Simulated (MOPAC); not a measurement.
## MgCdTe₂: one setting at a time in MOPAC

Simulated with MOPAC 23.2.5. This is a test of settings. The cell began as a database structure and was relaxed with r2SCAN in plane waves (unnamed code). It may be hypothetical. All runs are without spin polarisation.

Space group R3m (No. 160), trigonal; a = 4.610 Å, c = 22.501 Å in the conventional setting, 34.51 Å³ an atom. Mg is surrounded by 4 Te at 2.80 Å; Cd is surrounded by 4 Te at 2.84 Å; Te is surrounded by 3 Mg at 2.80 Å and 1 Cd at 2.84 Å; Te is surrounded by 1 Mg at 2.80 Å and 3 Cd at 2.84 Å.

The base run uses PM7 on a cluster of 108 atoms.

```
PM7 1SCF GRADIENTS AUX(PRECISION=6) THREADS=1
crystal as a cluster of 3x3x1 conventional cells

Mg 2.305112 1 1.330857 1 -3.731417 1
Cd 2.305112 1 1.330857 1 -15.012024 1
Te 2.305112 1 1.330857 1 -17.851493 1
Te 2.305112 1 1.330857 1 -6.532157 1
Mg 0.000000 1 5.323429 1 -3.731417 1
Cd 0.000000 1 5.323429 1 -15.012024 1
Te 0.000000 1 5.323429 1 -17.851493 1
Te 0.000000 1 5.323429 1 -6.532157 1
Mg 0.000000 1 2.661714 1 -18.732152 1
Cd 0.000000 1 2.661714 1 -7.511657 1
Te 0.000000 1 2.661714 1 -10.351125 1
Te 0.000000 1 2.661714 1 -21.532892 1
Mg -0.000000 1 0.000000 1 -11.231784 1
Cd 0.000000 1 0.000000 1 -0.011289 1
Te 0.000000 1 0.000000 1 -2.850758 1
Te 0.000000 1 0.000000 1 -14.032525 1
Mg -2.305112 1 9.316000 1 -3.731417 1
Cd -2.305112 1 9.316000 1 -15.012024 1
Te -2.305112 1 9.316000 1 -17.851493 1
Te -2.305112 1 9.316000 1 -6.532157 1
Mg -2.305112 1 6.654286 1 -18.732152 1
Cd -2.305112 1 6.654286 1 -7.511657 1
[... 73 lines left out ...]
Te 6.915337 1 6.654286 1 -21.532892 1
Mg 6.915337 1 3.992571 1 -11.231784 1
Cd 6.915337 1 3.992571 1 -0.011289 1
Te 6.915337 1 3.992571 1 -2.850758 1
Te 6.915337 1 3.992571 1 -14.032525 1
Mg 4.610224 1 10.646857 1 -18.732152 1
Cd 4.610224 1 10.646857 1 -7.511657 1
Te 4.610224 1 10.646857 1 -10.351125 1
Te 4.610224 1 10.646857 1 -21.532892 1
Mg 4.610224 1 7.985143 1 -11.231784 1
Cd 4.610224 1 7.985143 1 -0.011289 1
Te 4.610224 1 7.985143 1 -2.850758 1
Te 4.610224 1 7.985143 1 -14.032525 1
Tv -6.915337 1 11.977714 1 0.000000 1
Tv 13.830673 1 0.000000 1 0.000000 1
Tv 0.000000 1 0.000000 1 -22.501103 1
```

Command: `mopac run.mop`. It took 10 s on 1 thread of Intel(R) Xeon(R) Platinum 8175M CPU @ 2.50GHz (Skylake/Cascade Lake), on a shared host, peak memory 0.042 GiB.

It converged with a gap of 6.53 eV. MOPAC's gap is a Hartree-Fock orbital gap, usually far wider than a measured one, and its energy is the heat of formation.

Each further run moved one setting: CUTOFP (reach of the lattice sums in Å); method (Hamiltonian); CHARGE (charge of the cell); cluster (size of the cluster in conventional cells). Changes are from the base run, which isn't itself converged in every setting; energies of another Hamiltonian, functional, basis or charge aren't compared.

```tsv
setting	how it ended	gap change (eV)	energy change (meV/atom)	time (s)
CUTOFP = 40	converged	0.02	-5.3	12
method = PM6-ORG	refused	–	–	0.11
CUTOFP = 10	converged	-0.08	-3.0	9.5
method = AM1	refused	–	–	0.12
CHARGE = 2 (poor on purpose)	refused	–	–	0.11
cluster = 1x1x1 (poor on purpose)	refused	–	–	0.11
```

With method = PM6-ORG nothing was computed: the Hamiltonian has no parameters for an element here. With method = AM1 nothing was computed: the Hamiltonian has no parameters for an element here. With CHARGE = 2 nothing was computed: the program refuses a charged unit cell. With cluster = 1x1x1 nothing was computed: the program stopped at its input check.

The end of the log, shortened, for method = PM6-ORG:

```
    T3 =     0.0000000      0.0000000    -22.5011030
          CARTESIAN COORDINATES
    NO.       ATOM           X           Y           Z
          DATA ARE NOT AVAILABLE FOR ELEMENT NO. 48
          DATA ARE NOT AVAILABLE FOR ELEMENT NO. 52
          Parameters for some elements are missing
           Empirical Formula: Mg27 Cd27 Te54  =   108 atoms
 *     Error and normal termination messages reported in this calculation     *
 * Parameters for some elements are missing                                   *
 * JOB ENDED NORMALLY                                                         *
 TOTAL JOB TIME:             0.01 SECONDS
 == MOPAC DONE ==
```

No spin-orbit coupling is included; it can move band edges with weight on the heavy atoms by tenths of an eV.
